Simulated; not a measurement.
**Calculated 17O NMR of the central transition for CrPb2O5**

Cell: a COD entry, ions relaxed with PBE at fixed cell.

Space group C2/m (No. 12); a = 14.0010, b = 5.6750, c = 7.1370 Å, β = 115.22°.

```csv
site,Wyckoff,site symmetry,x,y,z
Cr,4i,m,0.1701,0.0000,0.1612
Pb3,4i,m,0.4814,0.0000,0.2314
Pb5,4i,m,0.8555,0.0000,0.3854
O7,4i,m,0.0919,0.0000,0.9089
O9,4i,m,0.2949,0.0000,0.1965
O11,8j,1,0.6488,0.7356,0.2744
O15,4h,2,0.5000,0.2474,0.5000
```

One atom of each set is listed; the run and its k-mesh use a cell of 16 atoms with edges of 7.55, 7.55, 7.14 Å.

All values are calculated (DFT, PBE, plane waves and PAW, scalar-relativistic, 420 eV cutoff, Γ-centred 4×4×3 k-points, Fermi–Dirac smearing 0.02 eV), not measured.

17O has I = 5/2 and Q = -25.58 mb (Pyykkö 2018); at 7.05 T its Larmor frequency is ν₀ = 40.7 MHz. Only the quadrupole interaction is simulated: positions count from each site's isotropic chemical shift, and J coupling is left out, as are shift anisotropy and dipolar coupling, which fast spinning averages.

(1) What does the 17O spectrum (fast magic-angle spinning) show for each site?

Results:

(1) 

| site | first shell | C_Q (MHz) | η | P_Q (MHz) | δ_QIS (ppm) | breadth (kHz) |
| --- | --- | --- | --- | --- | --- | --- |
| O7 | 1 Cr at 1.66 Å; also 3 Pb at 2.50–3.04 Å | -1.68 | 0.08 | 1.68 | -10.3 | 0.919 |
| O9 | 1 Cr at 1.66 Å; also 3 Pb at 2.51–3.10 Å | -2.33 | 0.23 | 2.35 | -20.0 | 1.85 |
| O11 | 1 Cr at 1.65 Å; also 3 Pb at 2.69–3.05 Å | -1.63 | 0.33 | 1.66 | -9.93 | 0.931 |
| O15 | 4 Pb at 2.30–2.33 Å | -0.600 | 0.84 | 0.666 | -1.61 | 0.148 |

δ_QIS = −(ν_Q²/30ν₀²)[I(I+1) − 3/4](1 + η²/3) × 10⁶ ppm with ν_Q = 3|C_Q|/[2I(2I−1)]; it falls as 1/B₀² in ppm, and the breadth as 1/B₀ in kHz.

At O9 and O11 V_zz points along its bond to Cr (within 9°) in each case.

Without spin–orbit coupling the gradients at and beside Pb can be off by some per cent, at some sites by more.

Run time: the run behind this (16 atoms in its input) needed 3.6 min (wall time) on one thread of Arm Neoverse V1, with a peak memory of 0.73 GiB. The command was `dft run input.yaml --threads 1 --pin off --max-ram 3072MiB --backend cpu --events-out ev --progress --plain --runs-dir out`. The host was shared, and the program was a development build.
